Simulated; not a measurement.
The system is GdAlO3.

```
Gd Al O
1.0
     3.73533    0.00000    0.00000
     0.00000    3.73533    0.00000
     0.00000    0.00000    3.73533
Gd Al O
1 1 3
Direct
  0.00000 0.00000 0.00000
  0.50000 0.50000 0.50000
  0.50000 0.50000 0.00000
  0.50000 0.00000 0.50000
  0.00000 0.50000 0.50000
```

The cell comes from a database or a generator and needn't be the stable form of this composition.

Base run:

```yaml
Program: an electronic-structure code
Functional: PBE0
Potentials_or_basis: built-in PAW
Cutoff: 420 eV
Density_cutoff: 1680 eV
k_mesh: 6 × 6 × 6
Occupations: fermi-dirac, width 0.05 eV
Spin: collinear spin, ferromagnetic start
Starting_moments: "[7.0, 0.0, 0.0, 0.0, 0.0] μB"
```

Its results: band gap on the k mesh 4.78 eV, indirect (least direct gap 5.48 eV); net moment 7.00 μB per cell; site moments Gd +6.96; Al +0.00; O -0.01 μB.

The run is repeated on the same cell with these changes: functional from PBE0 to HSE06. What comes out?

Band gap on the k mesh 4.05 eV, indirect (least direct gap 4.74 eV); net moment 7.00 μB per cell; site moments Gd +6.96; Al +0.00; O -0.01 μB.

Caveats: the magnetic or orbital state may not be the lowest; spin-orbit coupling is left out, which moves the levels of the heavy elements; a cell with one magnetic atom can't hold antiferromagnetic order, which such compounds often take.

Not every run made on this cell is shown here.

Wall-clock times with 5 atoms in the input: HSE06 band structure, 2.2 min; PBE0 band structure, 2.5 min. They ran on one NVIDIA H100 GPU, with 2 threads of AMD EPYC 7R13 (Zen 3). Each time covers all that its run computed. The hosts were shared, and the program was a development build.
